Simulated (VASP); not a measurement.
Set up this calculation in VASP 6.6.1, as an ASE script.

```
Task                   : band structure
Functional             : optPBE-vdW
Potentials or basis    : VASP PAW PBE potentials, release 64 (Ge_d, S)
Cutoff                 : 520 eV
k mesh                 : 7 × 7 × 7
Occupations            : gaussian, width 0.05 eV
Spin                   : no spin polarisation
Further INCAR settings : ALGO = Normal; EDIFF = 1.00e-07; ISYM = 0
```

The structure of GeS lies in GeS.cif:

```cif
data_GeS
_cell_length_a 6.00973909
_cell_length_b 6.00973909
_cell_length_c 3.96210050
_cell_angle_alpha 90.00000000
_cell_angle_beta 90.00000000
_cell_angle_gamma 141.43893158
_space_group_name_H-M_alt 'P1'
_space_group_name_Hall 'P 1'
_space_group_IT_number 1
loop_
_space_group_symop_operation_xyz
'x,y,z'
loop_
_atom_site_label
_atom_site_type_symbol
_atom_site_symmetry_multiplicity
_atom_site_Wyckoff_symbol
_atom_site_fract_x
_atom_site_fract_y
_atom_site_fract_z
_atom_site_occupancy
Ge1 Ge 1 a 0.1383001500 0.8616998500 0.2500000000 1
Ge2 Ge 1 a 0.8616998500 0.1383001500 0.7500000000 1
S1 S 1 a 0.3509032800 0.6490967200 0.2500000000 1
S2 S 1 a 0.6490967200 0.3509032800 0.7500000000 1
```

Measurements of this composition are mostly on another form, of space group No. 62.

The cell isn't the ideal one: volume scaled by 1.08.

The input as run:

run.py

```python
from ase.calculators.vasp import Vasp
from ase.dft.bandgap import bandgap
from ase.io import read

atoms = read('GeS.cif')
calc = Vasp(
    directory='calc',
    xc='optpbe-vdw',
    pp='PBE',
    setups='recommended',
    prec='Accurate',
    encut=520,
    ediff=1e-07,
    ismear=0,
    sigma=0.05,
    lreal=False,
    lasph=True,
    nelm=80,
    algo='Normal',
    isif=2,
    lwave=False,
    lcharg=True,
    kpts=[7, 7, 7],
    gamma=True,
)
atoms.calc = calc

print('energy (eV):', atoms.get_potential_energy())
print('free energy (eV):', atoms.get_potential_energy(force_consistent=True))
efermi = calc.get_fermi_level()
print('Fermi level (eV):', efermi)
path = atoms.cell.bandpath(npoints=40, eps=1e-4)
print('path:', path.path)
calc.set(kpts=path.kpts, reciprocal=True, icharg=11, isym=0, lcharg=False)
calc.calculate(atoms)
print('gap on the path (eV):', bandgap(calc, efermi=efermi)[0])
print('direct gap on the path (eV):', bandgap(calc, efermi=efermi, direct=True)[0])
```

Potentials or basis: VASP PAW PBE potentials, release 64 (Ge_d, S).

The run is started by

```bash
$ python run.py
```

Results of the run:

```json
{
  "Band gap along the path": "0.90 eV, indirect (least direct gap 1.35 eV)"
}
```

Caveat: the log is that of the step along the path at fixed density, whose energy, stress, charges and moments have no meaning.

It took 6.2 min on 1 thread of Intel(R) Xeon(R) Platinum 8259CL CPU @ 2.50GHz (Skylake/Cascade Lake) (shared host), peak memory 0.62 GiB.
